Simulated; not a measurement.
**Two states of FeCO₃**

```xyz
20
Lattice="4.7400 2.7367 10.3609 -2.3700 1.3683 5.1804 0.0000 -2.7367 5.1804" Properties=species:S:1:pos:R:3 pbc="T T T"
Fe    0.0000    0.0000    0.0000
Fe    2.3700    1.3683    5.1804
Fe    0.0000    0.0000    7.7707
Fe    2.3700    1.3683   12.9511
C     0.0000    0.0000    3.8853
C     2.3700    1.3683    9.0658
C     0.0000    0.0000   11.6560
C     2.3700    1.3683   16.8364
O    -1.0698    1.3683    9.0658
O     1.3002    2.7367   14.2462
O    -0.6501   -1.6107    9.0658
O     1.7199   -0.2423   14.2462
O     1.7199    0.2423    9.0658
O     4.0899    1.6107   14.2462
O     1.0698   -1.3683    6.4756
O     3.4398    0.0000   11.6560
O     0.6501    1.6107    6.4756
O     3.0201    2.9790   11.6560
O    -1.7199   -0.2423    6.4756
O     0.6501    1.1260   11.6560
```

The numbers come from plane-wave PAW DFT: PBE, with U_eff = 4.52 eV on Fe d (atomic projectors), 420 eV, 3×5×5 (shifted by 0.5, 0, 0 steps) k points, fermi-dirac occupations (width 0.1 eV). Nothing was relaxed.

State A: Fe1 up, Fe2 up, Fe3 down, Fe4 down (collinear spin). State B: Fe1 up, Fe2 down, Fe3 up, Fe4 down (collinear spin).

Q: Which state is lower, and how do they differ?

A: They are level within 1 meV an atom.

| state | free energy (meV/atom) | largest moment in a small sphere (μB) | net moment (μB/cell) | gap on mesh (eV) | pressure (GPa) | largest force (eV/Å) |
| --- | --- | --- | --- | --- | --- | --- |
| A | 0.0 | 3.50 | 0.00 | 3.58 | 1.5 | 0.55 |
| B | 0.7 | 3.51 | 0.00 | 3.57 | 1.5 | 0.65 |

Origin: a database entry at a rescaled volume. Caveats: an odd or shifted mesh can miss the band edges, so this level's true gap may be smaller; gaps of Fe, Co and Ni magnets come out low on these datasets.

Cost: of two timed runs behind this (inputs of 20 atoms), the shorter took 1.9 min of wall time and the longer 2 min, on 4 threads (processor not recorded). The program was a development build.
